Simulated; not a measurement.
Input and command of a plane-wave DFT calculation:

```yaml
crystal:
  lattice:
    - [3.2778966132, -3.2778966132, 0.0]
    - [3.2778966132, 0.0, -3.2778966132]
    - [6.8835828877, 6.2280035651, 6.5557932264]
  atoms:
    - { symbol: Cd, position: [0.92083, 0.0, 0.7917] }
    - { symbol: Cd, position: [0.2874966667, 0.3333333333, 0.4583666667] }
    - { symbol: Cd, position: [0.6541633333, 0.6666666667, 0.1250333333] }
    - { symbol: Te, position: [0.5791633333, 0.6666666667, 0.8750333333] }
    - { symbol: Te, position: [0.94583, 1.0, 0.5417] }
    - { symbol: Te, position: [0.3124966667, 0.3333333333, 0.2083666667] }
basis:
  ecutwfc: 500
kpoints:
  mp_grid: { grid: [7, 7, 3] }
hamiltonian:
  xc: r2scan
scf:
  occupations: { method: gaussian, width: 0.05 }
output:
  forces: true
  stress: true
  eigenvalues: true
```

```bash
dft run input.yaml --threads 2 --pin off --max-ram 5120MiB --backend cpu --events-out ev --progress --plain --runs-dir out
```

Processor: Arm Neoverse V2, 2 threads, on a host shared with other jobs.

Problem. Estimate time, memory and problem size.

Solution. About 80 s on 2 threads of Arm Neoverse V2, with other jobs on the host, peak memory 1.4 GiB. It solves 65 bands at 74 k points (the mesh reduced by symmetry) with about 5407 plane waves, in 7 SCF iterations.
